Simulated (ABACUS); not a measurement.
# LaC2 under changes of volume

One of the cells (16.952 Å³/atom); the others are scaled copies at fixed shape and fractional positions:

```
La C
1.0
    -1.96700    1.96700    3.28600
     1.96700   -1.96700    3.28600
     1.96700    1.96700   -3.28600
La C
1 2
Cartesian
  0.0000 0.0000 0.0000
  0.0000 0.0000 3.9235
  0.0000 0.0000 2.6485
```

| Item | Value |
| --- | --- |
| Program | ABACUS 3.10.1 |
| Functional | PBE |
| Potentials or basis | PseudoDojo NC SR 0.4.1 PBE standard |
| Cutoff | 1510 eV |
| Density cutoff | 6041 eV |
| Basis | plane waves |
| k mesh | 10 × 10 × 10 |
| Occupations | fermi-dirac, width 0.05 eV |
| Spin | no spin polarisation |

```tsv
volume (Å³/atom)	energy over the lowest point (meV/atom)	pressure (GPa)	largest force (eV/Å)
15.935	?	?	?
16.274	22.52	7.8	2.326
16.613	9.24	4.8	1.775
16.952	1.92	2.1	1.256
17.291	0.00	-0.3	0.767
17.630	2.97	-2.5	0.306
17.969	10.36	-4.5	0.129
```

What does the run at 15.935 Å³/atom give?

Energy over the lowest point 42.41 meV/atom; pressure 11.1 GPa; largest force 2.910 eV/Å.

Worked out: A Birch-Murnaghan fit of order 3 (a polynomial in V^(-2/3)) to the other rows has its minimum at 17.25 Å³/atom with B0 = V·E''(V) = 119 GPa and B' = 4.0 at fixed shape and positions, which overstates the stiffness. It gives 42.40 meV/atom at 15.935 Å³/atom, against the run's 42.41, and -dE/dV = 11.1 GPa, against 11.1.

Energies are extrapolated to zero smearing.

Caveats: there are fewer bands than atomic start orbitals, so a level may be missed at k points of high symmetry; forces of over 1 eV/Å show positions far from the minimum, so gaps and moduli don't describe the material at rest (some runs).

Time and hardware: 7 timed runs behind this (PBE equation of state; inputs of 3 atoms) took 64 to 82 s of wall time each (median 76 s), on 4 MPI ranks of Intel Xeon 6975P-C (Granite Rapids). Launch command: `OMP_NUM_THREADS=1 mpirun -np 4 abacus > log`. The hosts were shared, so the times are rough.
